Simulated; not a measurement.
A sound run on GdAg2 (I4/mmm), volume scaled by 0.92 (DFT, PBEsol, PAW with the program's default frozen-core files, scalar-relativistic):

```yaml
crystal:
  lattice:
    - [-1.8201999883, 1.8201999883, 4.5478253514]
    - [1.8201999883, -1.8201999883, 4.5478253514]
    - [1.8201999883, 1.8201999883, -4.5478253514]
  atoms:
    - { symbol: Gd, position: [0.0, 0.0, 0.0], spin: 7.0 }
    - { symbol: Ag, position: [0.327, 0.327, 0.0] }
    - { symbol: Ag, position: [0.673, 0.673, 0.0] }
magnetization:
  spin_polarized: true
kpoints:
  mp_grid: { grid: [13, 13, 13] }
scf:
  occupations: { method: fermi_dirac, width: 0.05 }
hamiltonian:
  xc: pbesol
  pseudopotentials: { kind: paw }
output:
  forces: true
  stress: true
  eigenvalues: true
  populations: true
```

It converged in 12 iterations. Site moments (μB): Gd1 6.97, Ag2 0.00, Ag3 0.00. Cell moment 7.12 μB. Pressure 4.07 GPa.

The input is then changed, output keys apart:

```diff
-  xc: pbesol
+  xc: revpbe
```

Task: How does the run end?

Result: The run converged. Free energy -24533.0847 eV against -24273.3107 eV (not comparable, since the functional, the files or the filling changed), cell moment 7.12 μB, pressure 11.94 GPa.
```
basis.fft_grid_basis auto: the FFT boxes are laid along the combinations [[1, 0, 1], [0, 1, 1], [0, 0, 1]] of the cell's own vectors, 3.640, 3.640 and 5.226 Å long. The dense box has 25×25×36 points. Along the cell's own vectors, as sized, it would have 36×36×36, 2.07 times as many. Of the 16 symmetry operations that the crystal satisfies within crystal.symmetry.tolerance (time reversal apart; of  …
Gd: projections on atomic orbitals take those of the free atom [Kr 4d10] 4f7 5s2 5p6 5d1 6s2, of charge +0.00 (hamiltonian.pseudopotentials.projection_atoms); the dataset's partial waves leave at most 2.5e-4 of an orbital's norm unspanned inside its sphere
Engine: dft
Pseudopotentials: kind: paw
Pseudopotential: Gd, paw, valence charge 18, recommended cutoff 420 eV (normal), Gd.paw
Pseudopotential: Ag, paw, valence charge 19, recommended cutoff 420 eV (normal), Ag.paw
Functional definition: revPBE
  parameter kappa = 1.245
  parameter beta = 0.06672455060314922
  exchange = pbe_x(kappa = kappa, mu = beta*pi^2/3)
  correlation = pbe_c(beta = beta)
Crystal: 3 atoms, lattice volume = 60.270 Å³
Basis set: ecut = 420 eV, 1187 PW (Γ), FFT grids on a1+a3, a2+a3, a3, exchange–correlation on 50×50×72 points (8 copies of the dense FFT grid, shifted against one another)
[...]
  P = ⅓ Tr σ = 11.9430 GPa (119.430 kbar)
--- Band table (eV; the first three rows and the last of 392) ---
  k-point 0 ↑: bands = ["-75.5089", "-75.4990", "-39.0034", "-38.9747", "-38.9747", "-38.9658", "-38.9285", "-38.9285", "-28.0568", "-5.5598", "-5.3531", "-5.3531", "10.0317", "11.0927", "11.6148", "11.8188", "11.9215", "12.0934", "12.0934", "12.1194", "12.1194", "12.1896", "12.3240", "12.4719", "12.5074", "12.5074", "12.5745", "12.7793", "12.7793", "13.2241", "15.7665", "17.4731", "18.7421", "18. …
  k-point 1 ↑: bands = ["-75.5087", "-75.4993", "-39.0035", "-38.9772", "-38.9752", "-38.9611", "-38.9310", "-38.9284", "-28.0546", "-5.5551", "-5.3743", "-5.3719", "10.2119", "11.1388", "11.5765", "11.8028", "11.8487", "12.0167", "12.0447", "12.1082", "12.1429", "12.2380", "12.3992", "12.5110", "12.5341", "12.5456", "12.5806", "12.7417", "12.8054", "13.1507", "15.9225", "17.5723", "18.3633", "18. …
  k-point 2 ↑: bands = ["-75.5079", "-75.5000", "-39.0036", "-38.9796", "-38.9768", "-38.9524", "-38.9382", "-38.9281", "-28.0484", "-5.5427", "-5.4305", "-5.4234", "10.6730", "11.2728", "11.4215", "11.6772", "11.8945", "11.9975", "11.9991", "12.0867", "12.1834", "12.2983", "12.4269", "12.5144", "12.5796", "12.5916", "12.6627", "12.6687", "12.8583", "13.0539", "16.3200", "17.8875", "18.0048", "18. …
  k-point 195 ↓: bands = ["-75.5112", "-75.5031", "-38.9948", "-38.9905", "-38.9777", "-38.9755", "-38.9304", "-38.9302", "-24.9467", "-3.3834", "-3.1074", "-3.0774", "10.9590", "10.9993", "11.6341", "11.6713", "11.7700", "11.8091", "12.4611", "12.5306", "12.6484", "12.9054", "13.0669", "13.6728", "17.6658", "17.6711", "17.6875", "17.6957", "17.7532", "17.7562", "17.8381", "18.3286", "20.7232", "2 …
--- Löwdin populations: 3 sites ---
  site symbol       q [e]    m [muB]
     0     Gd     18.3655     7.1362
     1     Ag     18.6627    -0.0129
     2     Ag     18.6627    -0.0129
  spilling = 0.005520 (of n_electrons = 56.000000)
```

Run times: of two timed runs behind this (inputs of 3 atoms), the shorter took 43 s of wall time and the longer 46 s, on 2 threads of Arm Neoverse V1. Launch command: `dft run input.yaml --threads 2 --pin off --max-ram 6144MiB --backend cpu --events-out ev --progress --plain --runs-dir out`. The hosts were shared, so the times are rough. The program was a development build.
